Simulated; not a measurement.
**Debugging a calculation of TiSi**

Someone meant to compute TiSi with PBE, plane waves and PAW and wrote this input.

```yaml
crystal:
  lattice:
    - [1.816178, -2.117624, 0.0]
    - [1.816178, 2.117624, 0.0]
    - [0.0, 0.0, 3.803934]
  atoms:
    - { symbol: Ti, position: [0.5, 0.5, 0.0] }
    - { symbol: Si, position: [0.0, 0.0, 0.5] }
basis:
  ecutwfc: 130
kpoints:
  mp_grid: { grid: [16, 16, 12] }
hamiltonian:
  xc: pbe
scf:
  occupations: { method: gaussian, width: 0.1 }
output:
  forces: true
  stress: true
  eigenvalues: true
```

The program printed (HF is the Harris–Foulkes energy, dr2 the density residual in eV):

```text
Crystal: 2 atoms, lattice volume = 29.260 Å³
Basis set: ecut = 130 eV, 111 PW (Γ), exchange–correlation on 24×24×30 points (8 copies of the dense FFT grid, shifted against one another)
Bands: 12, of which v1, the nominal top of the filled ones, is band 8 counted from 1 (7 counted from 0)
Symmetry: 8 space group operations
Space group: Cmmm (ITA 65), of the structure as read, at distance tolerance 3.1e-5 Å
k-points: 511 of 3072
Initial density: superposition of atomic densities, corrected by the library's trained network
SCF iter   1: HF=-3106.589159 eV  Δρ=2.76e-1  dr2=1.83e1
SCF iter   2: HF=-3100.636207 eV  Δρ=1.76e-1  dr2=8.38e0
SCF iter   3: HF=-3096.746007 eV  Δρ=1.63e-2  dr2=1.54e-1
SCF iter   4: HF=-3096.721339 eV  Δρ=3.52e-3  dr2=2.65e-3
SCF iter   5: HF=-3096.723111 eV  Δρ=1.05e-3  dr2=4.61e-4
SCF iter   6: HF=-3096.723095 eV  Δρ=1.63e-4  dr2=6.40e-6
SCF iter   7: HF=-3096.723956 eV  Δρ=5.60e-5  dr2=1.79e-6
SCF iter   8: F=-3096.723956 eV  HF=-3096.723956 eV  Δρ=7.91e-6  dr2=3.74e-8
the search or the solves at the SCF's close seem to have found levels that the self-consistency loop had missed (the run counts 2). By its estimate they hold under 1e-12 electrons; where the run keeps them, the occupations were computed again with them
SCF 1 converged in 8 iterations: F = -3096.723956 eV  dr2 = 3.74e-8
SCF converged after 8 iterations
Free energy (F): -3096.723956 eV
E sigma→0 (E₀):  -3096.721571 eV
Entropy (-TS):   -0.004770 eV (-2.385 meV/atom)
Fermi energy:    13.930983 eV
--- Forces (eV/Å), atoms counted from 1 ---
  atom   1  Ti     0.00000000     0.00000000     0.00000000
  atom   2  Si    -0.00000000     0.00000000     0.00000000
--- Stress (GPa, compression-positive) ---
        0.613807       0.000000       0.000000
        0.000000     -33.350383       0.000000
        0.000000       0.000000       1.789285
  P = ⅓ Tr σ = -10.3158 GPa (-103.158 kbar)
```

**Question.** The run converged, but its numbers aren't those of the intended crystal and state. Why?

**Answer.** The fault is a cutoff far under the potentials' need. The plane waves can't represent the pseudo-wavefunctions. The cure is the recommended cutoff.

Mended input, as a difference:

```diff
 basis:
-  ecutwfc: 130
+  ecutwfc: 420
```

With the mended input the run converges and gives a pressure of 0.03 GPa, no gap. The faulty run's energy lay 19.91 eV per atom higher.

Of two timed runs behind this (PBE single point; inputs of 2 atoms), the shorter needed 1.4 s of wall time and the longer 3 s, on 2 threads (processor not recorded). The program was a development build.
